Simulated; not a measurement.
HgTe: what changed settings do

All trials start from this input:

```yaml
crystal:
  lattice:
    - [0.0, 3.077117, 3.077117]
    - [3.077117, 0.0, 3.077117]
    - [3.077117, 3.077117, 0.0]
  atoms:
    - { symbol: Hg, position: [0.0, 0.0, 0.0] }
    - { symbol: Te, position: [0.5, 0.5, 0.5] }
basis:
  ecutwfc: 420
kpoints:
  mp_grid: { grid: [4, 4, 4] }
hamiltonian:
  xc: pbe
scf:
  occupations: { method: gaussian, width: 0.1 }
output:
  forces: true
  stress: true
  eigenvalues: true
```

Command:

```bash
dft run input.yaml --threads 1 --pin off --max-ram 1331MiB --backend cpu --events-out ev --progress --plain --runs-dir out
```

The run converges in 6 SCF iterations on 8 irreducible k-points: pressure 0.95 GPa, no gap.

These settings were drawn at random to show what each does; none of the numbers is a converged property of the crystal. Each trial's input is given as a difference from the reference's; energies are extrapolated to zero smearing where there is one, and pressure is positive in compression. Charged cells sit in a uniform background, and their pressures hang on that convention.

Problem. Trial 1:

```diff
 basis:
-  ecutwfc: 420
+  ecutwfc: 77.0
 kpoints:
-  mp_grid: { grid: [4, 4, 4] }
+  mp_grid: { grid: [4, 4, 1] }
 scf:
+  max_iter: 72
```

How does this run end?

Solution. It warns that the cutoff lies under the recommended one, 420 eV for these potentials; that the mesh lowers the symmetry. The SCF settles after 10 iterations, but the program refuses the result:

```text
Error: refused after 10 iterations: one_centre_occupation = 2.00e0 (threshold 2.00e0); read on the Te atom at site 1 (counted from 0), in its partial waves of l = 0. The loop had accepted its state. The figure is how many electrons the atom's PAW partial-wave expansion lays in one spin orbital inside its sphere …
```

Next try, with these keys changed back:

```diff
 basis:
-  ecutwfc: 77.0
+  ecutwfc: 420
```

The run converges in 8 SCF iterations on 7 irreducible k-points: energy 776 meV per atom above the reference, pressure 7.35 GPa, no gap. It warns that the mesh lowers the symmetry.

Problem. Trial 2 (volume scaled):

```diff
 crystal:
   lattice:
-    - [0.0, 3.077117, 3.077117]
-    - [3.077117, 0.0, 3.077117]
-    - [3.077117, 3.077117, 0.0]
+    - [0.0, 3.2238633348, 3.2238633348]
+    - [3.2238633348, 0.0, 3.2238633348]
+    - [3.2238633348, 3.2238633348, 0.0]
 scf:
+  n_extra_bands: 8
```

What happens?

Solution. The run converges in 6 SCF iterations on 8 irreducible k-points: energy 46.8 meV per atom above the reference, pressure -3.71 GPa, no gap.

Problem. Trial 3:

```diff
 scf:
-  occupations: { method: gaussian, width: 0.1 }
+  occupations: { method: cold, width: 0.0081 }
```

How does this run end?

Solution. The run converges in 8 SCF iterations on 8 irreducible k-points: energy 1.14 meV per atom above the reference, pressure 1.02 GPa, no gap.

Problem. Trial 4:

```diff
 basis:
-  ecutwfc: 420
+  ecutwfc: "9 Ha"
```

What happens?

Solution. The run converges in 7 SCF iterations on 8 irreducible k-points: energy 1.40 eV per atom above the reference, pressure 1.76 GPa (unreliable at so low a cutoff), no gap. It warns that the cutoff lies under the recommended one, 420 eV for these potentials.

Problem. Trial 5:

```diff
 basis:
+  ecutrho_ratio: 5
 kpoints:
-  mp_grid: { grid: [4, 4, 4] }
+  mp_grid: { kspacing: 0.75 }
 hamiltonian:
-  xc: pbe
+  xc: lda
 scf:
+  lower_state_search: "off"
+  max_iter: 69
+magnetization:
+  spin_polarized: true
+  per_species: { Fe: 2.0 }
```

What happens?

Solution. The run converges in 7 SCF iterations on 4 irreducible k-points: pressure -3.61 GPa, no gap, cell moment 0.00 μB. It warns that no starting moments were given.

Problem. Trial 6:

```diff
+total_charge: 0.1
 basis:
-  ecutwfc: 420
+  ecutwfc: 430
 hamiltonian:
+  dispersion: d3bjatm
```

What does the program give?

Solution. The run converges in 6 SCF iterations on 8 irreducible k-points: pressure -1.90 GPa (with the neutralising background of the charged cell), no gap.

Problem. Trial 7:

```diff
+total_charge: 0.1
 scf:
-  occupations: { method: gaussian, width: 0.1 }
+  occupations: { method: methfessel_paxton, width: 0.49 }
+  max_iter: 40
```

How does this run end?

Solution. The run converges in 6 SCF iterations on 8 irreducible k-points: pressure 0.24 GPa (with the neutralising background of the charged cell), no gap.

Problem. Trial 8:

```diff
 hamiltonian:
+  dispersion: none
```

What happens?

Solution. The run converges in 6 SCF iterations on 8 irreducible k-points: pressure 0.95 GPa, no gap.

Problem. Trial 9 (origin moved):

```diff
 crystal:
   atoms:
-    - { symbol: Hg, position: [0.0, 0.0, 0.0] }
-    - { symbol: Te, position: [0.5, 0.5, 0.5] }
+    - { symbol: Hg, position: [0.791, 0.874, 0.513], spin: -0.1 }
+    - { symbol: Te, position: [1.291, 1.374, 1.013] }
 scf:
-  occupations: { method: gaussian, width: 0.1 }
+  occupations: { method: methfessel_paxton, width: "0.005 Ry" }
+  lower_state_search: "off"
 output:
+  populations: true
+magnetization:
+  spin_polarized: true
```

How does this run end?

Solution. The run converges in 17 SCF iterations on 8 irreducible k-points: energy 0.25 meV per atom above the reference, pressure 1.08 GPa, no gap, cell moment 0.00 μB. It warns that the starting moments were lost; that the state wasn't tested for a lower one.

Problem. Trial 10:

```diff
 basis:
-  ecutwfc: 420
+  ecutwfc: 480
 kpoints:
-  mp_grid: { grid: [4, 4, 4] }
+  mp_grid: { grid: [2, 2, 2] }
 scf:
+  lower_state_search: "off"
+  mixing: { ndim: 2 }
+  initial_density: { chi_scale: 0, normalization: atom }
+  convergence: { dr2_threshold: "1e-8 eV" }
+  max_iter: 75
+magnetization:
+  spin_polarized: true
+  initial_magnetization: 1.0
```

How does this run end?

Solution. The run converges in 12 SCF iterations on 3 irreducible k-points: energy 198 meV per atom above the reference, pressure 5.73 GPa, no gap, cell moment 1.00 μB. It warns that the SCF threshold is loose for the stress.

Problem. Trial 11:

```diff
 kpoints:
-  mp_grid: { grid: [4, 4, 4] }
+  mp_grid: { kspacing: 0.52 }
 scf:
+  lower_state_search: "off"
+  mixing: { algorithm: msr1, beta: 0.06 }
+  max_iter: 60
```

What does the program give?

Solution. The run converges in 6 SCF iterations on 8 irreducible k-points: the reference's energy to 0.01 meV per atom, pressure 0.95 GPa, no gap.

Problem. Trial 12:

```diff
 hamiltonian:
+  dispersion: d3bj
 scf:
+  n_extra_bands: 1
```

What happens?

Solution. The run converges in 6 SCF iterations on 8 irreducible k-points: pressure -1.50 GPa, no gap.

Timing: 14 timed runs behind this (inputs of 2 atoms; 1 unconverged or failed) lasted 1.6 to 9.8 s of wall time each (median 2.7 s), on one thread (processor not recorded). Of these: PBE single point (10 runs), 1.9 to 9.8 s each; LDA single point, 2.7 s; PBE+D3(BJ)+ATM single point, 3 s; PBE+D3(BJ) single point, 3.7 s. The times give a sense of scale, and aren't a controlled comparison. The program was a development build.
